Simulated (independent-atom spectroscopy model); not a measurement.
**LiMnVO₄: X-ray fluorescence**

Material: LiMnVO₄, density 3.663 g/cm³ (from a cell in the Crystallography Open Database). Simulated primary fluorescence of a thick homogeneous sample (Sherman equation, xraylib cascade cross sections); no secondary enhancement or detector response. Only a fixed set of main lines is modelled (Kα, Kβ; from Sc Lℓ, Lη, Lα, Lβ1-4,6,15, Lγ1-3; from Gd Mα and Mβ, which are rough), and Siegbahn partners within 80 eV are merged at their weighted mean. Lines under 1 keV or 0.3 % are left out.

Input settings:

```yaml
task: "xrf"
elements: ["Li", "Mn", "V", "O"]
counts: [1, 1, 1, 4]
density: 3.663   # g/cm^3
photon_energy: 22.163   # keV
incidence_angle: 60   # deg
take_off_angle: 40   # deg
```

Conditions: 22.163 keV photons, incidence 60°, take-off 40° from the surface.

| energy (keV) | assignment | relative intensity | depth (μm) |
| --- | --- | --- | --- |
| 4.950 | V Kα1,2 | 100.0 | 19 |
| 5.427 | V Kβ1,3 | 16.7 | 24 |
| 5.895 | Mn Kα1,2 | 86.0 | 9.6 |
| 6.490 | Mn Kβ1,3 | 14.6 | 12 |

The depth is the 1/e sampling depth of each line in this geometry.

**Question.** How do the shares of the listed intensity compare with the atomic fractions?

**Answer.** V: 53.7 % of the intensity, 14.3 % of the atoms; Mn: 46.3 % of the intensity, 14.3 % of the atoms. Excitation, fluorescence yield and absorption in the matrix differ from line to line. No peak is listed for Li, O (not excited, outside the range or under the cut).
